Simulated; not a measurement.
# AlAs (F-43m) in the unnamed code: notebook

One crystal, AlAs, is run at these levels: rPW86-PBE, PBE, B3LYP5; tasks: single point, Wannier functions, phonons, projected density of states.

All numbers are computed with the unnamed code; they aren't measurements. Logs are shortened: lines on timing, memory, paths and dates and some standing lists are left out, and cuts for length are marked.

**Experimental background.**

From a printed reference work, textbook, for a bulk crystal of AlAs: high-frequency dielectric constant 8.16.

The runs below are set against these values where they give the same quantity.

## (1) The structure

Symmetry: F-43m, No. 216, cubic system. Conventional cell: a = 5.661 Å, b = 5.661 Å, c = 5.661 Å, α = 90.00°, β = 90.00°, γ = 90.00°. Around As (site symmetry -43m) lie 4 Al at 2.45 Å. Al (site symmetry -43m) is surrounded by 4 As at 2.45 Å.

## (2) Single point, rPW86-PBE, 22.67 Å³/atom

File input.yaml:

```yaml
crystal:
  lattice:
    - [0.0, 2.8304, 2.8304]
    - [2.8304, 0.0, 2.8304]
    - [2.8304, 2.8304, 0.0]
  atoms:
    - { symbol: As, position: [0.75, 0.75, 0.75] }
    - { symbol: Al, position: [0.0, 0.0, 0.0] }
hamiltonian:
  xc: { exchange: rpw86, correlation: pbe }
  pseudopotentials: { kind: paw, source: jth }
kpoints:
  mp_grid: { grid: [8, 8, 8] }
scf:
  occupations: { method: tetrahedron }
output:
  forces: true
  stress: true
```

Potentials or basis: JTH PAW.

Launch:

```
dft run input.yaml --threads 1 --pin off --max-ram 2560MiB --backend cpu --events-out ev --progress --plain --runs-dir out
```

What it wrote:

```text
Warning: output.forces, output.stress, relax.cell or npt_langevin: where a Kohn–Sham band that disperses or a degenerate level is filled in part under the method tetrahedron, the forces or the stress that this run publishes need not agree with its energy (scf.occupations.method in the input reference, under Limitations); prefer a smearing scheme for the forces or the stress
Warning: the checks of this As dataset prove no rule for summing its radial tables, as where they were carried onto another mesh than they were made on, and Gregory's rule is taken, under which a leading mesh point left out moves its sums only by what lay on the interval it spanned. That does not make them correct, and they differ from Quantum ESPRESSO's on this file; a re-export a fraction of a mesh step off can move them. hamiltonian.pseudopotentials.radial_quadrature: simpson_from_first_knot sums it by `pw.x`'s rule; on a PAW file no value gives `pw.x`'s numbers. What more to know: hamiltonian.pseudopotentials.radial_quadrature, in the input reference
Warning: the checks of this Al dataset prove no rule for summing its radial tables, as where they were carried onto another mesh than they were made on, and Gregory's rule is taken, under which a leading mesh point left out moves its sums only by what lay on the interval it spanned. That does not make them correct, and they differ from Quantum ESPRESSO's on this file; a re-export a fraction of a mesh step off can move them. hamiltonian.pseudopotentials.radial_quadrature: simpson_from_first_knot sums it by `pw.x`'s rule; on a PAW file no value gives `pw.x`'s numbers. What more to know: hamiltonian.pseudopotentials.radial_quadrature, in the input reference
Warning: RAYON_NUM_THREADS=1 ignored (pool sized by the plan → 1); use --threads N
Engine: dft, aarch64-unknown-linux-gnu
Pseudopotentials: kind: paw
Pseudopotential: As, paw, valence charge 15, recommended cutoff 1350 eV (normal), As.paw
Pseudopotential: Al, paw, valence charge 3, recommended cutoff 570 eV (normal), Al.paw
Functional definition: unnamed
  exchange = rpw86_x
  correlation = pbe_c
Crystal: 2 atoms, lattice volume = 45.350 Å³
Basis set: ecut = 1350 eV, 5029 PW (Γ), exchange–correlation on 96×96×96 points (8 copies of the dense FFT grid, shifted against one another)
Bands: 13, of which v1, the nominal top of the filled ones, is band 9 counted from 1 (8 counted from 0)
Symmetry: 24 space group operations
Space group: F-43m (ITA 216), of the structure as read, at distance tolerance 3.6e-5 Å
k-points: 29 of 512 (time reversal used)
Non-local potential: As, projectors of the file, l = 0: 2, l = 1: 2, l = 2: 2
Non-local potential: Al, projectors of the file, l = 0: 2, l = 1: 2
PAW form: soft (Blöchl's): semilocal exchange-correlation on the pseudo side does not see the compensation charge
PAW frozen core: As, regenerated for the run's functional, and the local potential with it (the file was generated under x = pbe(κ = 0.804, μ = 0.2195149727645171), c = pbe(β = 0.06672455060314922))
PAW frozen core: Al, regenerated for the run's functional, and the local potential with it (the file was generated under x = pbe(κ = 0.804, μ = 0.2195149727645171), c = pbe(β = 0.06672455060314922))
PAW one-centre angular grid: As, 590 points (default); XC on 64 Gauss nodes
PAW one-centre angular grid: Al, 110 points (default); XC on 64 Gauss nodes
Initial density: superposition of atomic densities (chi_scale 0.1, normalization cell, long waves kept (reshape's long-wave potential 0.00 eV rms))
Initial wavefunctions: pseudopotential atomic-orbital guess
Functional: x = rpw86, c = pbe(β = 0.06672455060314922)
SCF iter   1: F=—  HF=-5435.953706 eV  |F-HF|=—  |Δ(HF+E_count)|=         —  Δρ=3.79e-2  dr2=7.69e-1  ethr=3.10e-3  ⟨swp⟩=9.7  Hψ=3389  notcnv=0
preconditioner: auto → none  [insulator: Δε(μ)=2.027 eV  Ē_g=10.177 eV  n_scr=14 (ndim 8)  ℏωp=15.6 eV  f_vac=0.002  ε∞_Penn≈3.3]
SCF iter   2: F=—  HF=-5435.809391 eV  |F-HF|=—  |Δ(HF+E_count)|=   1.44e-1  Δρ=1.69e-2  dr2=1.04e-1  ethr=3.10e-3  ⟨swp⟩=2.0  Hψ=773  notcnv=0
SCF iter   3: F=—  HF=-5435.807108 eV  |F-HF|=—  |Δ(HF+E_count)|=   2.28e-3  Δρ=4.69e-3  dr2=1.09e-2  ethr=5.75e-4  ⟨swp⟩=3.0  Hψ=754  notcnv=0
SCF iter   4: F=—  HF=-5435.806748 eV  |F-HF|=—  |Δ(HF+E_count)|=   3.60e-4  Δρ=1.08e-3  dr2=2.89e-4  ethr=6.03e-5  ⟨swp⟩=2.0  Hψ=604  notcnv=0
SCF iter   5: F=—  HF=-5435.806922 eV  |F-HF|=—  |Δ(HF+E_count)|=   1.75e-4  Δρ=1.23e-4  dr2=5.61e-6  ethr=1.61e-6  ⟨swp⟩=2.7  Hψ=631  notcnv=0
SCF iter   6: F=—  HF=-5435.806919 eV  |F-HF|=—  |Δ(HF+E_count)|=   3.61e-6  Δρ=3.14e-5  dr2=2.05e-7  ethr=3.12e-8  ⟨swp⟩=3.1  Hψ=714  notcnv=0
SCF iter   7: F=-5435.806919 eV  HF=-5435.806919 eV  |F-HF|=1.28e-8  |Δ(HF+E_count)|=   3.50e-7  Δρ=4.57e-6  dr2=1.35e-8  ethr=5.56e-10  ⟨swp⟩=6.0  Hψ=1605  notcnv=0
SCF 1 converged in 7 iterations: F = -5435.806919 eV  dr2 = 1.35e-8
SCF converged after 7 iterations
Stability not checked: this state was not tested for a lower state beside it, because cold or Methfessel-Paxton smearing, or corrected tetrahedra, fill the levels in a way that the test cannot read (fill_not_monotonic; see scf.lower_state_search)
Free energy (F): -5435.806919 eV
Harris-Foulkes:  -5435.806919 eV  (|F-HF|=1.28e-8)
Internal energy: -5435.806919 eV  (E = F + TS)
E sigma→0 (E₀):  -5435.806919 eV
Fermi energy:    6.469646 eV
--- Per-component energies (eV) ---
  E_band       = -262.740141
  E_kinetic    = 131.523072
  E_local      = -2808.666150  (includes V_loc(G=0)·N_el)
  E_nonlocal   = 30.360206
  E_hartree    = 1098.427406
  E_xc         = -88.734083
  E_vxc        = -106.110155  (∫ρ·V_xc dr)
  E_paw        = -2341.588023  (= ΣΔE_a)
  E_vpaw       = 293.303343  (= ΣTr[D̂ρ^β])
  E_aug_tail   = -0.000002  (compensation charges beyond the density's cutoff)
  E_ewald      = -1456.336059
  E_core_change = -0.793285  (= ΣΔE_core)
  E_smearing   = -0.000000  (= −TS)
  E_closure    = 0.000000  (closes the sum)
  Σ components = -5435.806919   (vs F -5435.806919, Δ=0.00e0)
--- Forces (eV/Å), atoms counted from 1 ---
  atom   1  As     0.00000000    -0.00000000    -0.00000000
  atom   2  Al    -0.00000000     0.00000000     0.00000000
  max |Σ_I F_I| component: 2.22e-16 eV/Å
--- Stress (GPa, compression-positive) ---
        4.665318      -0.000000      -0.000000
        0.000000       4.665318       0.000000
       -0.000000       0.000000       4.665318
  P = ⅓ Tr σ = 4.6653 GPa (46.653 kbar)
--- Band table (eV; the first three rows and the last of 29) ---
  k-point 0: bands = ["-27.7172", "-27.7172", "-27.7172", "-27.7103", "-27.7103", "-5.4283", "6.4696", "6.4696", "6.4696", "8.4481", "10.8100", "10.8100", "10.8100"]
  k-point 1: bands = ["-27.7172", "-27.7171", "-27.7171", "-27.7103", "-27.7103", "-5.2773", "5.0375", "6.3098", "6.3098", "9.2222", "11.0917", "11.0917", "11.1900"]
  k-point 2: bands = ["-27.7171", "-27.7168", "-27.7168", "-27.7102", "-27.7102", "-4.8589", "3.0884", "5.9930", "5.9930", "9.0679", "11.4497", "11.4497", "12.9280"]
  k-point 28: bands = ["-27.7169", "-27.7164", "-27.7153", "-27.7105", "-27.7098", "-3.4637", "1.3607", "3.3417", "3.6988", "10.9238", "12.0972", "12.2400", "12.5986"]
```

Wall time 5 s (1 thread of Arm Neoverse V2, shared host); peak memory 0.39 GiB.

Results:

```yaml
Free_energy: -5435.8069 eV
Pressure: 4.7 GPa
Band_gap_on_the_k_mesh: 1.58 eV, indirect (least direct gap 1.98 eV)
```

Caveat: with tetrahedron occupations forces and stress needn't match the slope of the energy.

## (3) Wannier functions, rPW86-PBE

Edit input.yaml of step 2 so:

```diff
@@ -15,4 +15,9 @@
   occupations: { method: tetrahedron }
+  n_extra_bands: 14
 output:
-  forces: true
-  stress: true
+  wannier:
+    kmesh: [6, 6, 6]
+    projections: [{ site: 0, l: p }]
+    minimise: true
+    write_xyz: true
+    disentanglement: { window: [-3.0, 18.5], frozen_window: [-1.5, 6.8] }
```

File wannier.win:

```
! dft wannier90 interface
! projections by site (counted from 0) and shell: 0 4P
! states of the run's bands (counted from 1): 1-19
num_bands = 19
num_wann  = 3
num_iter  = 2000
dis_win_min = -3.0
dis_win_max = 18.5
dis_froz_min = -1.5
dis_froz_max = 6.8
dis_num_iter = 10000
guiding_centres = true
write_xyz = true

begin unit_cell_cart
Ang
                      0.0                   2.8304                   2.8304
                   2.8304                      0.0                   2.8304
                   2.8304                   2.8304                      0.0
end unit_cell_cart

begin atoms_frac
As                      0.75                     0.75                     0.75
Al                       0.0                      0.0                      0.0
end atoms_frac

mp_grid = 6 6 6

begin kpoints
                      0.0                      0.0                      0.0
                      0.0                      0.0      0.16666666666666666
                      0.0                      0.0       0.3333333333333333
                      0.0                      0.0                      0.5
                      0.0                      0.0       0.6666666666666666
                      0.0                      0.0       0.8333333333333334
[... 208 lines left out ...]
       0.8333333333333334       0.8333333333333334       0.6666666666666666
       0.8333333333333334       0.8333333333333334       0.8333333333333334
end kpoints

! the run's levels, as it left them, place the level below, alone or with this mesh's (scf_levels_not_solved_further: tetrahedron_occupations)
fermi_energy = 7.259642232755819

begin projections
f=0.75,0.75,0.75: p
end projections
```

File wannier_centres.xyz:

```xyz
5
Wannier centres, written by dft wannier90 interface
X          4.50754947       4.11043217       4.11043213
X          4.11043189       4.11043184       4.50754932
X          4.11043202       4.50754939       4.11043195
As         4.24560000       4.24560000       4.24560000
Al         0.00000000       0.00000000       0.00000000
```

Potentials or basis: JTH PAW.

Launch:

```
dft run input.yaml --threads 1 --pin off --max-ram 2560MiB --backend cpu --events-out ev --progress --plain --runs-dir out
```

What it wrote:

```text
Warning: the checks of this As dataset prove no rule for summing its radial tables, as where they were carried onto another mesh than they were made on, and Gregory's rule is taken, under which a leading mesh point left out moves its sums only by what lay on the interval it spanned. That does not make them correct, and they differ from Quantum ESPRESSO's on this file; a re-export a fraction of a mesh step off can move them. hamiltonian.pseudopotentials.radial_quadrature: simpson_from_first_knot sums it by `pw.x`'s rule; on a PAW file no value gives `pw.x`'s numbers. What more to know: hamiltonian.pseudopotentials.radial_quadrature, in the input reference
Warning: the checks of this Al dataset prove no rule for summing its radial tables, as where they were carried onto another mesh than they were made on, and Gregory's rule is taken, under which a leading mesh point left out moves its sums only by what lay on the interval it spanned. That does not make them correct, and they differ from Quantum ESPRESSO's on this file; a re-export a fraction of a mesh step off can move them. hamiltonian.pseudopotentials.radial_quadrature: simpson_from_first_knot sums it by `pw.x`'s rule; on a PAW file no value gives `pw.x`'s numbers. What more to know: hamiltonian.pseudopotentials.radial_quadrature, in the input reference
Warning: RAYON_NUM_THREADS=1 ignored (pool sized by the plan → 1); use --threads N
scf.n_extra_bands = 14 over 9 filled bands (N_el = 18.0): the run solves 23 bands
[... 7 set-up lines as earlier in the session ...]
Crystal: 2 atoms, lattice volume = 45.350 Å³
Basis set: ecut = 1350 eV, 5029 PW (Γ), exchange–correlation on 96×96×96 points (8 copies of the dense FFT grid, shifted against one another)
Bands: 23, of which v1, the nominal top of the filled ones, is band 9 counted from 1 (8 counted from 0)
[... 2 set-up lines as earlier in the session ...]
k-points: 29 of 512 (time reversal used)
[... 10 set-up lines as earlier in the session ...]
SCF iter   1: F=—  HF=-5435.954480 eV  |F-HF|=—  |Δ(HF+E_count)|=         —  Δρ=3.79e-2  dr2=7.72e-1  ethr=3.10e-3  ⟨swp⟩=7.8  Hψ=4949  notcnv=0  defer=64
preconditioner: auto → none  [insulator: Δε(μ)=2.026 eV  Ē_g=17.324 eV  n_scr=14 (ndim 8)  ℏωp=15.6 eV  f_vac=0.002  ε∞_Penn≈1.8]
SCF iter   2: F=—  HF=-5435.810029 eV  |F-HF|=—  |Δ(HF+E_count)|=   1.44e-1  Δρ=1.70e-2  dr2=1.06e-1  ethr=3.10e-3  ⟨swp⟩=2.0  Hψ=1070  notcnv=0  defer=235
SCF iter   3: F=—  HF=-5435.807145 eV  |F-HF|=—  |Δ(HF+E_count)|=   2.88e-3  Δρ=4.78e-3  dr2=1.12e-2  ethr=5.87e-4  ⟨swp⟩=3.0  Hψ=864  notcnv=0  defer=235
SCF iter   4: F=—  HF=-5435.806760 eV  |F-HF|=—  |Δ(HF+E_count)|=   3.85e-4  Δρ=1.09e-3  dr2=2.99e-4  ethr=6.24e-5  ⟨swp⟩=2.0  Hψ=707  notcnv=0  defer=235
SCF iter   5: F=—  HF=-5435.806925 eV  |F-HF|=—  |Δ(HF+E_count)|=   1.65e-4  Δρ=1.41e-4  dr2=8.24e-6  ethr=1.66e-6  ⟨swp⟩=2.3  Hψ=740  notcnv=0  defer=235
SCF iter   6: F=—  HF=-5435.806919 eV  |F-HF|=—  |Δ(HF+E_count)|=   6.24e-6  Δρ=3.38e-5  dr2=3.00e-7  ethr=4.58e-8  ⟨swp⟩=2.8  Hψ=914  notcnv=0  defer=235
SCF iter   7: F=-5435.806919 eV  HF=-5435.806919 eV  |F-HF|=2.89e-8  |Δ(HF+E_count)|=   3.55e-7  Δρ=7.16e-6  dr2=3.48e-8  ethr=5.56e-10  ⟨swp⟩=8.1  Hψ=3482  notcnv=0
SCF 1 converged in 7 iterations: F = -5435.806919 eV  dr2 = 3.48e-8
NSCF: frozen V_eff on 19 k-points
the Wannier pass solved 19 of the 216 points of its mesh, and has the states at the others by symmetry: states obtained by the crystal's operations at points that were solved too leave a residual of 3.75e-13 eV (read by the count's bands and the next), within 6.67e-6 eV
SCF converged after 7 iterations
Stability not checked: this state was not tested for a lower state beside it, because cold or Methfessel-Paxton smearing, or corrected tetrahedra, fill the levels in a way that the test cannot read (fill_not_monotonic; see scf.lower_state_search)
Free energy (F): -5435.806919 eV
Harris-Foulkes:  -5435.806919 eV  (|F-HF|=2.89e-8)
Internal energy: -5435.806919 eV  (E = F + TS)
E sigma→0 (E₀):  -5435.806919 eV
Fermi energy:    6.469653 eV
--- Per-component energies (eV) ---
  E_band       = -262.740868
  E_kinetic    = 131.523083
  E_local      = -2808.667308  (includes V_loc(G=0)·N_el)
  E_nonlocal   = 30.359963
  E_hartree    = 1098.428500
  E_xc         = -88.734102
  E_vxc        = -106.110187  (∫ρ·V_xc dr)
  E_paw        = -2341.587709  (= ΣΔE_a)
  E_vpaw       = 293.303398  (= ΣTr[D̂ρ^β])
  E_aug_tail   = -0.000002  (compensation charges beyond the density's cutoff)
  E_ewald      = -1456.336059
  E_core_change = -0.793285  (= ΣΔE_core)
  E_smearing   = -0.000000  (= −TS)
  E_closure    = 0.000000  (closes the sum)
  Σ components = -5435.806919   (vs F -5435.806919, Δ=0.00e0)
--- Band table (eV; the first three rows and the last of 29) ---
  k-point 0: bands = ["-27.7173", "-27.7173", "-27.7173", "-27.7104", "-27.7104", "-5.4283", "6.4697", "6.4697", "6.4697", "8.4481", "10.8100", "10.8100", "10.8100", "15.3102", "15.6603", "15.6603", "18.0707", "18.0707", "18.0707", "21.5154", "30.3327", "30.3327", "30.3327"]
  k-point 1: bands = ["-27.7173", "-27.7172", "-27.7172", "-27.7104", "-27.7104", "-5.2773", "5.0375", "6.3098", "6.3098", "9.2223", "11.0917", "11.0917", "11.1900", "15.0540", "15.0540", "16.0527", "17.5150", "19.3491", "19.3491", "22.8016", "28.1712", "28.1712", "28.2790"]
  k-point 2: bands = ["-27.7172", "-27.7168", "-27.7168", "-27.7103", "-27.7103", "-4.8589", "3.0884", "5.9930", "5.9930", "9.0679", "11.4497", "11.4497", "12.9280", "14.9353", "14.9353", "15.9698", "18.8693", "21.6867", "21.6867", "24.8377", "24.8377", "24.8412", "25.9834"]
  k-point 28: bands = ["-27.7170", "-27.7165", "-27.7154", "-27.7106", "-27.7099", "-3.4637", "1.3607", "3.3417", "3.6988", "10.9238", "12.0972", "12.2401", "12.5987", "17.1519", "18.8186", "19.1598", "20.4949", "22.8736", "23.6877", "24.3877", "24.7715", "25.5543", "26.6423"]
Wannier search: line search 1 of at most 10000: gauge-dependent spread (as the search counts it) 0.7013407 Å², largest recent change 6.9e-2 Å² and fall left 6.4e-5 Å² against conv_tol 1.0e-10 Å², 0 stops escaped
```

wannier.spreads.toml:

```text
omega_i_ang2 = 8.39429185143289
omega_d_ang2 = 0.007953344791869463
omega_od_ang2 = 0.3314023411615997
omega_total_ang2 = 8.733647537386359
least_projectability = 0.6746082880498944
b_vectors_match_mmn = true
n_iter = 33
converged = true
rejected_fitted_steps = 0
dis_converged = true
dis_n_iter = 3
dis_n_moved = 0

[[wannier]]
r = [4.110431888153157, 4.110431835915914, 4.507549322421402]
spread = 2.911215814354648

[[wannier]]
r = [4.110432022597089, 4.507549387043055, 4.110431954016447]
spread = 2.911215842974883

[[wannier]]
r = [4.507549471234585, 4.110432173497523, 4.110432131428867]
spread = 2.911215880056929

[[curvature_check]]
after_line_search = 9
omega_tilde_before_ang2 = 0.7012398515971454
krylov_steps = 19
lowest_ritz_value_ang2 = -0.8145874250098024
residual_ang2 = 1.0485536335761344e-8
settled = true
first_negative_step = 2
curvature_along_ang2 = -0.8145874250096106
angle_rad = 0.8611102154234896
omega_tilde_after_ang2 = 0.4958427829320974
outcome = "escaped"

[[curvature_check]]
after_line_search = 33
omega_tilde_before_ang2 = 0.3393556859534692
krylov_steps = 19
lowest_ritz_value_ang2 = 0.18110723694584224
residual_ang2 = 1.524662211871763e-9
settled = true
outcome = "no-negative-curvature"
```

Run time: 14 s. Hardware: 1 thread of Arm Neoverse V2, shared host; peak memory 0.65 GiB.

What came out:

| Quantity | Value |
| --- | --- |
| Free energy | -5435.8069 eV |
| Band gap on the k mesh | 1.58 eV, indirect (least direct gap 1.98 eV) |
| Total Wannier spread | 8.73 Å² over 3 functions |

Levels at points of the mesh, in eV from the valence-band top:
| k point | band 5 | band 6 | band 7 | band 8 | band 9 | band 10 | band 11 | band 12 | band 13 | band 14 |
| --- | --- | --- | --- | --- | --- | --- | --- | --- | --- | --- |
| (0.00, 0.00, 0.00) | -34.18 | -11.90 | 0.00 | 0.00 | 0.00 | 1.98 | 4.34 | 4.34 | 4.34 | 8.84 |
| (0.00, 0.00, -0.50) | -34.18 | -10.50 | -5.54 | -0.82 | -0.82 | 2.12 | 4.79 | 4.79 | 7.90 | 11.19 |
| (0.00, -0.50, -0.50) | -34.18 | -9.96 | -5.44 | -2.15 | -2.15 | 1.58 | 2.34 | 10.38 | 10.38 | 11.76 |

Wannier centres (Å) and spreads (Å²):
```csv
function,x,y,z,spread
1,4.110,4.110,4.508,2.911
2,4.110,4.508,4.110,2.911
3,4.508,4.110,4.110,2.911
```

Caveat: some levels weren't fully converged. A k mesh can miss the band edges.

(Continued in part 2 of 2.)
